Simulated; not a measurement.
# ZnNi: further runs on the relaxed cell

The task here is to estimate one member of a computed series from the others.

Computed with an electronic-structure code (DFT r2SCAN, scalar-relativistic, plane waves, PAW, unless a step's input says otherwise).

2 further runs of the same task are left out: 2 set aside as unsound or not needed. Runs told in other sessions of the task aren't counted.

## The system as given

It takes space group Pm-3m (No. 221, cubic). The conventional cell has a = 2.850 Å, b = 2.850 Å, c = 2.850 Å, α = 90.00°, β = 90.00°, γ = 90.00°. Zn (site symmetry m-3m) is surrounded by 8 Ni at 2.47 Å. Around Ni (site symmetry m-3m) lie 8 Zn at 2.47 Å.

As a file:

```
Zn Ni
1.0
     2.84981    0.00000    0.00000
     0.00000    2.84981    0.00000
     0.00000    0.00000    2.84981
Zn Ni
1 1
Cartesian
  1.4249 1.4249 1.4249
  0.0000 0.0000 0.0000
```

This cell was relaxed beforehand with the same method: volume 11.57 Å³/atom, gap on the mesh none (metal), site moments up to 0.2 μB.

Set-up of the first run:

File input.yaml:

```yaml
crystal:
  lattice:
    - [2.8210205279, 0.0, 0.0]
    - [0.0, 2.8210205279, 0.0]
    - [0.0, 0.0, 2.8210205279]
  atoms:
    - { symbol: Zn, position: [0.5, 0.5, 0.5] }
    - { symbol: Ni, position: [0.0, 0.0, 0.0], spin: 0.23 }
basis:
  ecutwfc: 500
kpoints:
  mp_grid: { grid: [14, 14, 14] }
hamiltonian:
  xc: r2scan
scf:
  occupations: { method: gaussian, width: 0.1 }
output:
  forces: true
  stress: true
  eigenvalues: true
  populations: true
magnetization:
  spin_polarized: true
```

Launch:

```
dft run input.yaml --threads 1 --pin off --max-ram 2560MiB --backend cpu --events-out ev --progress --plain --runs-dir out
```

Steps of the session up to this table: Volume × 0.97; Volume × 1.03; Volume × 0.94; Point at V/V0 = 1.06; The cell scaled to 0.91 of its volume; Point at V/V0 = 1.10; Point at V/V0 = 0.88.

One table of the session follows, with a row left open; its other results are not shown here.

It belongs to the step «Energy against volume». 

```
volume (Å³/atom)  energy above the lowest point (meV/atom)  pressure (GPa)  largest moment (μB)
          10.184                                     111.9           29.15                 0.00
          10.531                                      59.3           19.79                 0.00
          10.878                                      24.9           12.08                 0.16
          11.225                                         ?               ?                    ?
          11.572                                       0.0            0.02                 0.21
          11.919                                       5.1           -4.61                 0.23
          12.267                                      19.4           -8.51                 0.24
          12.729                                      50.3          -12.74                 0.26
```

Estimate the missing values for volume (Å³/atom) = 11.225.

Worked estimate for «energy above the lowest point (meV/atom)». A straight line through the neighbours (10.878, 24.9) and (11.572, 0.0) gives 24.9 + (0.0 − 24.9) × (11.225 − 10.878) / (11.572 − 10.878) = 12.4; a parabola fitted to 4 rows on both sides gives 5.9.

As computed: energy above the lowest point (meV/atom): 5.9; pressure (GPa): 5.54; largest moment (μB): 0.19. In «energy above the lowest point (meV/atom)» the line misses by +6.5 and the parabola by 0.0.

To keep in mind: Other magnetic orders or occupations could lie lower; they were not searched in full. Warnings in the runs' records: stability check not made, seeded moment not kept.

Wall times with 2 atoms in the input, where recorded: r2SCAN single point (7 runs), 24 s to 1.9 min each on one thread of Arm Neoverse V2; r2SCAN cell relaxation, 76 s on one thread of Arm Neoverse V1. This isn't a like-for-like benchmark. The hosts were shared with other jobs. The program was a development build.
